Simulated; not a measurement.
## Where the states of LaNi2P2 lie

```cif
data_structure
_symmetry_space_group_name_H-M 'I4/mmm'
_symmetry_Int_Tables_number 139
_cell_length_a 4.0070
_cell_length_b 4.0070
_cell_length_c 9.6320
_cell_angle_alpha 90.000
_cell_angle_beta 90.000
_cell_angle_gamma 90.000
_cell_volume 154.65
loop_
_atom_site_label
_atom_site_type_symbol
_atom_site_symmetry_multiplicity
_atom_site_Wyckoff_symbol
_atom_site_fract_x
_atom_site_fract_y
_atom_site_fract_z
_atom_site_occupancy
La1 La 2 a 0.00000 0.00000 0.00000 1
Ni1 Ni 4 d 0.00000 0.50000 0.25000 1
P1 P 4 e 0.00000 0.00000 0.37600 1
```

The runs use the primitive cell with vectors (-2.003, 2.003, 4.816), (2.003, -2.003, 4.816), (2.003, 2.003, -4.816) Å, to which the k mesh refers.

The cell is COD entry 1538578, as deposited and not checked against the literature; nothing was relaxed.

No spin–orbit coupling, which matters for the heavy atoms here.

Computed with DFT, PBE, all-electron LAPW, scalar-relativistic.

Numerical set-up: a Γ-centred 8×8×10 k mesh, Fermi–Dirac smearing of 0.05 eV, basis error target 1 meV/atom, spin-polarised from start moments Ni2 1.5, Ni3 1.5 μB (the moments died away, and the run ended non-magnetic); this mesh doesn't keep the crystal's whole symmetry, which leaves small spurious terms.

States per eV and cell, averaged over 0.4 eV, from -13.0 to 2.4 eV, with energies (bin centres) from the Fermi level; empty bins are left out. The partial columns, the largest 3 alone, are projections on Löwdin-orthogonalised atomic shells (those that the program's projection atoms carry: the occupied ones and, for some elements, an empty d or f shell; other empty shells have no column), summed over atoms of an element. Weights on diffuse s and p shells depend on that basis and aren't pure angular character.

```tsv
E (eV)	total	Ni 3d	P 3p	La 4f
-12.9	0.18	0.00	0.00	0.00
-12.5	0.54	0.01	0.01	0.00
-12.1	2.19	0.04	0.06	0.00
-11.7	1.96	0.05	0.05	0.01
-11.3	0.13	0.00	0.00	0.00
-10.9	0.49	0.01	0.05	0.00
-10.5	2.36	0.10	0.22	0.01
-10.1	2.00	0.12	0.18	0.01
-9.7	0.15	0.01	0.01	0.00
-6.9	0.20	0.02	0.13	0.00
-6.5	1.10	0.07	0.69	0.01
-6.1	2.07	0.16	1.24	0.01
-5.7	2.32	0.29	1.33	0.01
-5.3	2.10	0.33	1.18	0.01
-4.9	3.05	0.58	1.89	0.02
-4.5	3.36	0.80	1.96	0.02
-4.1	4.81	1.67	2.36	0.04
-3.7	5.11	1.78	2.65	0.04
-3.3	0.96	0.42	0.44	0.01
-2.9	5.19	3.69	0.61	0.04
-2.5	5.97	4.93	0.36	0.03
-2.1	9.78	8.54	0.30	0.05
-1.7	10.39	9.38	0.22	0.05
-1.3	3.80	2.95	0.30	0.04
-0.9	4.24	2.83	0.48	0.06
-0.5	6.36	4.72	0.75	0.09
-0.1	2.25	1.21	0.46	0.10
0.3	1.45	0.62	0.36	0.10
0.7	2.77	0.76	0.77	0.25
1.1	2.07	0.46	0.50	0.31
1.5	1.55	0.26	0.30	0.39
1.9	3.43	0.31	0.29	1.64
2.3	7.39	0.38	0.35	4.73
```

**Question.** Which of the resolved shells contributes most within 0.3 eV of the Fermi level?

**Answer.** Ni 3d, with 52 % of all states there; P 3p follows with 21 %.

**Question.** Where is the centre of the filled Ni 3d states between -14 eV and the top of the filled states?

**Answer.** -2.17 eV from the Fermi level.

Run time: the run behind this (5 atoms in its input) took 6.5 min (wall time) on 2 threads (processor not recorded). The program was a development build.
